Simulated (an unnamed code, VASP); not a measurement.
This is a calculation of PtS2 for the unnamed code.

input.yaml

```yaml
crystal:
  lattice:
    - [3.5432, 0.0, 0.0]
    - [-1.7716, 3.0685012107, 0.0]
    - [0.0, 0.0, 5.0388]
  atoms:
    - { symbol: Pt, position: [0.0, 0.0, 0.0] }
    - { symbol: S, position: [0.6666666667, 0.3333333333, 0.773] }
    - { symbol: S, position: [0.3333333333, 0.6666666667, 0.227] }
hamiltonian:
  xc: pbe
  pseudopotentials: { kind: paw }
kpoints:
  mp_grid: { grid: [9, 9, 5] }
scf:
  occupations: { method: gaussian, width: 0.03 }
output:
  forces: true
  stress: true
  eigenvalues: true
```

Potentials or basis: unnamed-code PAW.

Launch:

```console
$ dft run input.yaml --threads 2 --pin off --max-ram 5632MiB --backend cpu --events-out ev --progress --plain --runs-dir out
```

Question: Translate it to VASP 6.6.1. Potentials there: VASP PAW PBE potentials, release 64 (Pt, S).

Answer: As run (the cutoff follows the program's own potentials):

The input INCAR:

```
PREC = Accurate
ENCUT = 520
EDIFF = 1E-6
ISMEAR = 0
SIGMA = 0.03
LREAL = False
LASPH = True
NELM = 100
ALGO = Normal
ISIF = 2
LWAVE = False
LCHARG = False
GGA = PE
```

KPOINTS

```
Automatic mesh
0
Gamma
  9 9 5
```

POSCAR

```
PtS2
1.0
    3.5432000000      0.0000000000      0.0000000000
   -1.7716000000      3.0685012107      0.0000000000
    0.0000000000      0.0000000000      5.0388000000
Pt S
1 2
Direct
    0.0000000000      0.0000000000      0.0000000000
    0.6666666667      0.3333333333      0.7730000000
    0.3333333333      0.6666666667      0.2270000000
```

Potentials or basis: VASP PAW PBE potentials, release 64 (Pt, S).

Launch:

```sh
$ cat potpaw_PBE.64/Pt/POTCAR potpaw_PBE.64/S/POTCAR > POTCAR
$ mpirun -np 1 vasp_std > vasp.out
```

Both were run:

|  | VASP | unnamed code | unnamed code less VASP |
| --- | --- | --- | --- |
| gap on the k mesh at the Fermi level (eV) | 1.03 | 1.02 | -0.015 |
| least direct gap on the mesh (eV) | 1.08 | 1.07 | -0.009 |
| pressure (GPa) | 11.1 | 11.6 | +0.52 |
| largest component of the traceless stress (GPa) | 0.99 | 1.17 | +0.184 |
| rms of the force components (eV/Å) | 0.572 | 0.592 | +0.0207 |

Atom by atom the forces differ by 0.021 eV/Å (rms over components). The two sets of potentials don't hold the same shells in valence.

Caveats: spin-orbit coupling is left out, which moves the levels of the heavy elements; forces of over 1 eV/Å show positions far from the minimum, so gaps and moduli don't describe the material at rest; an odd mesh through Γ misses points on the zone boundary, where band edges often lie (VASP); odd divisions of the mesh miss points on the zone boundary, where band edges often lie, so the gap on the mesh can be too wide (unnamed code). Expect the measured gap to be larger: semilocal functionals such as PBE lack the derivative discontinuity.

Run times:

- unnamed code: 1.1 s of wall time on 2 threads of an Intel Xeon Platinum 8488C (Sapphire Rapids), started by `dft run input.yaml --threads 2 --pin off --max-ram 5632MiB --backend cpu --events-out ev --progress --plain --runs-dir out`.

Each run was timed once on a shared host, so it is rough. A run may also have computed things that aren't shown. The unnamed code was a development build.
